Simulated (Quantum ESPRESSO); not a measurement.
Wanted: an ASE script for a Quantum ESPRESSO 7.5 run.

```
Task                : single point
Functional          : PBE
Potentials or basis : SSSP 1.3 efficiency PBE
Cutoff              : 748 eV
Density cutoff      : 5987 eV
k mesh              : 10 × 10 × 6
Occupations         : fermi-dirac, width 0.05 eV
Spin                : no spin polarisation
Mixing beta         : 0.5
Most SCF iterations : 120
SCF threshold       : 4e-10 Ry
```

The structure of NbW lies in NbW.cif:

```cif
data_NbW
_cell_length_a 2.79024309
_cell_length_b 2.79024309
_cell_length_c 4.59849466
_cell_angle_alpha 90.00000000
_cell_angle_beta 90.00000000
_cell_angle_gamma 109.14487325
_space_group_name_H-M_alt 'P1'
_space_group_name_Hall 'P 1'
_space_group_IT_number 1
loop_
_space_group_symop_operation_xyz
'x,y,z'
loop_
_atom_site_label
_atom_site_type_symbol
_atom_site_symmetry_multiplicity
_atom_site_Wyckoff_symbol
_atom_site_fract_x
_atom_site_fract_y
_atom_site_fract_z
_atom_site_occupancy
W1 W 1 a 0.5000000000 0.5000000000 0.5000000000 1
Nb1 Nb 1 a 0.0000000000 0.0000000000 0.0000000000 1
```

The cell comes from a database or a generator and needn't be the stable form of this composition.

The input as run:

run.py

```python
import numpy as np
from ase.calculators.espresso import Espresso, EspressoProfile
from ase.io import read

atoms = read('NbW.cif')

input_data = {
    'control': {'calculation': 'scf', 'prefix': 'pwscf', 'outdir': './tmp', 'tprnfor': True, 'tstress': True, 'disk_io': 'nowf'},
    'system': {'ecutwfc': 55.0, 'ecutrho': 440.0, 'nbnd': 21, 'occupations': 'smearing', 'smearing': 'fd', 'degauss': 0.00367493},
    'electrons': {'conv_thr': 4e-10, 'electron_maxstep': 120, 'mixing_beta': 0.5},
}
pseudopotentials = {'W': 'W_pbe_v1.2.uspp.F.UPF', 'Nb': 'Nb.pbe-spn-kjpaw_psl.0.3.0.UPF'}
profile = EspressoProfile(command='pw.x', pseudo_dir='pseudo')
dft = Espresso(profile=profile, input_data=input_data, pseudopotentials=pseudopotentials, kpts=(10, 10, 6), koffset=(0, 0, 0))
atoms.calc = dft

print(f'energy {atoms.get_potential_energy():.8f} eV')
print('forces (eV/A)')
print(np.round(atoms.get_forces(), 6))
print('stress (eV/A^3, Voigt)')
print(np.round(atoms.get_stress(), 8))
print(f'Fermi level {dft.get_fermi_level():.4f} eV')
```

Potentials or basis: SSSP 1.3 efficiency PBE.

Launch:

```console
$ OMP_NUM_THREADS=1 python run.py
```

It gave:

```yaml
Pressure: 0.5 GPa
Band_gap_on_the_k_mesh: none (metal or under the smearing width)
```

It took 110 s on 1 thread of Arm Neoverse V1, on a shared host, peak memory 0.38 GiB.
